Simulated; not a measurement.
A crystal relaxed with r2SCAN in a PAW code has space group R-3m:H (No. 166) and a = 7.283 Å, c = 17.699 Å.

```json
{"atom": "Xx", "site": "6c", "x": "0.3333", "y": "0.6667", "z": "0.2957"}
{"atom": "Ti", "site": "3a", "x": "0.0000", "y": "0.0000", "z": "0.0000"}
{"atom": "W", "site": "9d", "x": "0.3333", "y": "0.1667", "z": "0.1667"}
{"atom": "O", "site": "18h", "x": "0.7537", "y": "0.8768", "z": "0.1879"}
{"atom": "O", "site": "18h", "x": "0.9151", "y": "0.4575", "z": "0.3986"}
```

The r2SCAN gap is indirect, 2.93 eV (S₂–F (0.16 of the way from S₂) to Γ), below the direct gap of 3.00 eV at Γ–S₀ (0.90 of the way from Γ). With HSE06 the valence top lies at T and the conduction bottom at Γ, 3.85 eV higher; the smallest vertical gap, at Γ–S₀ (0.90 of the way from Γ), is 3.97 eV. With PBE the valence top lies at S₂–F (0.10 of the way from S₂) and the conduction bottom at Γ, 2.64 eV higher; the smallest vertical gap, at Γ–S₀ (0.90 of the way from Γ), is 2.70 eV. Meshes: r2SCAN 4×4×4, HSE06 4×4×4, PBE 4×4×4. r2SCAN's ε∞ is 5.4 in all directions.

Q: Which element is Xx?
A. Na
B. Cs
C. Rb
D. K

A: B. Xx is Cs: Cs2TiW3O12 (R-3m) from a database structure. Cs has 18 O at 3.21–3.76 Å; Ti has 6 O at 1.95 Å; W has 6 O at 1.87–1.93 Å; O has 2 W at 1.93 Å and 3 Cs at 3.27–3.76 Å; O has 1 W at 1.87 Å and 1 Ti at 1.95 Å and 3 Cs at 3.21–3.71 Å.

No spin polarisation and no zero-point or thermal motion.

Spin-orbit coupling is left out, which matters wherever the heavy atoms make up the band edges.

Where an edge lies off the special points, it is a point of the mesh or the k point where a search put PBE's edge or least direct gap, reused for the other functionals, whose own edges may lie a little apart; PBE's own value is read along its path and can be a few hundredths of an eV high.

For a response run the program warns that the ground state's bands aren't all converged, so ε∞ carries an extra error.

Run times: 7 timed runs behind this (inputs of 18 atoms) needed 4.3 s to 2.2 min of wall time each (median 10 s), on one NVIDIA H100 GPU, with 4 threads of AMD EPYC 7R13 (Zen 3). For example: PBE band structure, 4.3 s; r2SCAN single point, 5.1 s; PBE relaxation, 10 s; r2SCAN relaxation, 10 s; HSE06 single point, 2.2 min. This isn't a like-for-like benchmark. The hosts were shared, and the program was a development build.
